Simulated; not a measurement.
## LaTe under compression and expansion

```cif
data_structure
_symmetry_space_group_name_H-M 'Fm-3m'
_symmetry_Int_Tables_number 225
_cell_length_a 6.4220
_cell_length_b 6.4220
_cell_length_c 6.4220
_cell_angle_alpha 90.000
_cell_angle_beta 90.000
_cell_angle_gamma 90.000
_cell_volume 264.86
loop_
_atom_site_label
_atom_site_type_symbol
_atom_site_symmetry_multiplicity
_atom_site_Wyckoff_symbol
_atom_site_fract_x
_atom_site_fract_y
_atom_site_fract_z
_atom_site_occupancy
La1 La 4 a 0.00000 0.00000 0.00000 1
Te1 Te 4 b 0.50000 0.00000 0.00000 1
```

The runs use the primitive cell with vectors (0.000, 3.211, 3.211), (3.211, 0.000, 3.211), (3.211, 3.211, 0.000) Å, to which the k mesh refers.

The cell is COD entry 1537884, as deposited and not checked against the literature; nothing was relaxed.

Spin–orbit coupling is left out, though it moves levels of the heavy atoms by tenths of an eV or more.

All numbers are computed: DFT, PBE, all-electron LAPW, scalar-relativistic; DFT, PBE, PAW with the program's default frozen-core files, scalar-relativistic.

For LAPW: a Γ-centred 10×10×10 k mesh, Fermi–Dirac smearing of 0.08 eV, basis error target 1 meV/atom, no spin polarisation. PAW takes a cutoff of 420 eV at this cell. The runs share mesh, smearing and spin set-up. Plane-wave (PAW) pressures include the program's estimate of the Pulay term.

The cell above is scaled evenly, with fractional coordinates and shape held.

| V/V(cell) | V (Å³/atom) | P, LAPW (GPa) | P, PAW (GPa) |
| --- | --- | --- | --- |
| 0.9405 | 31.137 | 6.25 | 6.22 |
| 0.9800 | 32.445 | 3.18 | 3.15 |
| 1.0000 | 33.107 | 1.85 | 1.83 |
| 1.0200 | 33.769 | ? | ? |
| 1.0600 | 35.094 | -1.36 | -1.38 |

Fill in the row V/V(cell) = 1.0200.

P, LAPW (GPa) = 0.66, P, PAW (GPa) = 0.64.

What do Birch–Murnaghan fits to the pressures give?

LAPW: V0 = 34.17 Å³/atom, B0 = 54 GPa, B0′ = 4.5; PAW: V0 = 34.16 Å³/atom, B0 = 54 GPa, B0′ = 4.5.

PAW's V0 lies -0.04 % from the all-electron value and its B0 0.0 %. Symmetry fixes shape and coordinates here, so this is the relaxed modulus.

Timing: 10 timed runs behind this (inputs of 2 atoms) needed 6.4 to 23 s of wall time each (median 17 s), on one thread (processor not recorded). Launch command: `dft run input.yaml --threads 1 --pin off --max-ram 2048MiB --backend cpu --events-out ev --progress --plain --runs-dir out`. The program was a development build.
